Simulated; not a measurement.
# TiH: the cost of one run

Program: an electronic-structure code. Level of theory: DFT PBE, scalar-relativistic, plane waves, PAW. These are calculated values, not measurements.

## (1) The starting structure

The structure is tetragonal, space group P4_2/mmc (No. 131). Conventional cell: a = 2.947 Å, b = 2.947 Å, c = 4.568 Å, α = 90.00°, β = 90.00°, γ = 90.00°. Ti (site symmetry mmm) has 4 H at 1.86 Å as nearest neighbours. Around H (site symmetry -4m2) lie 4 Ti at 1.86 Å.

Coordinates:

```cif
data_structure
_symmetry_space_group_name_H-M 'P 1'
_symmetry_Int_Tables_number 1
_cell_length_a 2.9475
_cell_length_b 2.9475
_cell_length_c 4.5681
_cell_angle_alpha 90.000
_cell_angle_beta 90.000
_cell_angle_gamma 90.000
_cell_volume 39.69
loop_
_atom_site_label
_atom_site_type_symbol
_atom_site_fract_x
_atom_site_fract_y
_atom_site_fract_z
_atom_site_occupancy
Ti1 Ti 0.50000 0.00000 0.50000 1
Ti2 Ti 0.00000 0.50000 0.00000 1
H1 H 0.00000 0.00000 0.25000 1
H2 H 0.00000 0.00000 0.75000 1
```

The structure comes from the Materials Project (structure only).

## (2) Self-consistent density

Input file input.yaml:

```yaml
crystal:
  lattice:
    - [2.9474928546, 0.0, 0.0]
    - [0.0, 2.9474928546, 0.0]
    - [0.0, 0.0, 4.56814048]
  atoms:
    - { symbol: Ti, position: [0.5, 0.0, 0.5] }
    - { symbol: Ti, position: [0.0, 0.5, 0.0] }
    - { symbol: H, position: [0.0, 0.0, 0.25] }
    - { symbol: H, position: [0.0, 0.0, 0.75] }
basis:
  ecutwfc: 420
  fft_grid_basis: typed
kpoints:
  mp_grid: { grid: [12, 12, 8] }
hamiltonian:
  xc: pbe
  pseudopotentials: { kind: paw }
scf:
  occupations: { method: gaussian, width: 0.05 }
output:
  forces: true
  stress: true
  eigenvalues: true
  bader: true
  write_density: true
  volumetric_format: npy
  elf: true
```

Run with:

```
$ dft run input.yaml --threads 1 --pin off --max-ram 2560MiB --backend cpu --events-out ev --progress --plain --runs-dir out
```

What time and memory should one allow on 1 thread of Arm Neoverse N1, shared host?

About 47 s, with a peak of 0.35 GiB.
